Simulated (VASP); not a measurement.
Here is a VASP 6.6.1 calculation.

INCAR

```
SYSTEM = IrO2
ALGO = Normal
EDIFF = 1E-6
ENCUT = 520
GGA = PE
ISIF = 2
ISMEAR = 1
LASPH = .True.
LCHARG = .False.
LREAL = .False.
LWAVE = .False.
NBANDS = 30
NELM = 100
PREC = Accurate
SIGMA = 0.15
```

Contents of KPOINTS:

```
k-points
0
Gamma
  3 3 5
  0 0 0
```

File POSCAR:

```
IrO2
1.0
    4.4820450000      0.0000000000      0.0000000000
    0.0000000000      4.4820450000      0.0000000000
    0.0000000000      0.0000000000      3.1341440000
Ir O
2 4
Direct
    0.0150246149      0.0129554701     -0.0062884794
    0.5190409735      0.4928315088      0.5082848778
    0.3182823912      0.3162206091      0.0177209471
    0.1934460720      0.7875657206      0.5445129515
    0.7048289341      0.6863587938      0.0313530584
    0.8462507628      0.2341444586      0.5120482658
```

Potentials or basis: VASP PAW PBE potentials, release 64 (Ir, O).

The run is started by

```console
$ cat potpaw_PBE.64/Ir/POTCAR potpaw_PBE.64/O/POTCAR > POTCAR
$ mpirun -np 1 vasp_std > vasp.out
```

Problem. Predict the band gap on the k mesh.

Solution. None (metal or under the smearing width).

Problem. Predict the pressure.

Solution. 16.8 GPa.

Problem. Estimate the largest force.

Solution. 4.701 eV/Å.

Forces in eV/Å, atoms in the order of the input:
```
Ir  -0.416 -1.247  4.513
Ir  -1.646  1.859  3.165
O    0.696 -0.513 -1.077
O    0.098  0.661 -3.073
O    0.527  1.249 -2.121
O    0.740 -2.009 -1.407
```

Caveat: the k mesh is coarse (spacing up to 0.47 Å⁻¹), so the values aren't converged; so large a pressure means that the cell lies far from this level's equilibrium, or that cutoff or potentials fall short; forces of over 1 eV/Å show positions far from the minimum, so gaps and moduli don't describe the material at rest. The run has no spin-orbit coupling, so splittings on Ir are missing.

The PBE single point behind this (6 atoms in its input) needed 26 s on one MPI rank of Intel Xeon Platinum 8488C (Sapphire Rapids). The host was shared with other jobs, which can slow a run.
